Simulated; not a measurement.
**Calculated ²³Na nuclear quadrupole resonance for NaH3SO5**

Cell: a computed structure from the Materials Project (it need not be an observed phase), taken as it stands.

```cif
data_NaH3SO5
_symmetry_space_group_name_H-M 'Cc'
_symmetry_Int_Tables_number 9
_cell_length_a 7.9224
_cell_length_b 7.9483
_cell_length_c 8.0282
_cell_angle_alpha 90.000
_cell_angle_beta 117.370
_cell_angle_gamma 90.000
loop_
_atom_site_label
_atom_site_type_symbol
_atom_site_symmetry_multiplicity
_atom_site_Wyckoff_symbol
_atom_site_fract_x
_atom_site_fract_y
_atom_site_fract_z
Na Na 4 a 0.5171 0.9634 0.4932
H3 H 4 a 0.6770 0.1974 0.7763
H5 H 4 a 0.4639 0.2532 0.6809
H7 H 4 a 0.1313 0.9597 0.0008
S S 4 a 0.4998 0.6168 0.7493
O11 O 4 a 0.8606 0.9831 0.6581
O13 O 4 a 0.5886 0.6776 0.6339
O15 O 4 a 0.1761 0.0330 0.9252
O17 O 4 a 0.4287 0.7543 0.8208
O19 O 4 a 0.5464 0.1549 0.7345
```

One atom of each set is listed; the run and its k-mesh use a cell of 20 atoms with edges of 5.61, 5.61, 8.03 Å.

Computed with an electronic-structure code: DFT, r2SCAN, plane waves and PAW, scalar-relativistic, 500 eV cutoff, Γ-centred 5×5×4 k-points, Fermi–Dirac smearing 0.02 eV.

²³Na: I = 3/2, Q = 104.0 mb (year-2017 value). Static lattice, zero field.

(1) Predict the zero-field ²³Na lines of each site.

Results:

(1) For I = 3/2 there is one line, ν = (|C_Q|/2)(1 + η²/3)^½.

```csv
site,atoms,V_zz (10²¹ V/m²),C_Q (MHz),η,line frequencies (MHz)
Na,2,-1.02,-2.56,0.23,1.29
```

The largest force is 0.7 eV/Å, so the atoms aren't at the calculated equilibrium and relaxing them would move these values.

Time and hardware: the run behind this (20 atoms in its input) needed 2.5 min of wall time on one thread of Arm Neoverse V1. Command: `dft run input.yaml --threads 1 --pin off --max-ram 2560MiB --backend cpu --events-out ev --progress --plain --runs-dir out`. The host was shared with other jobs. The program was a development build.
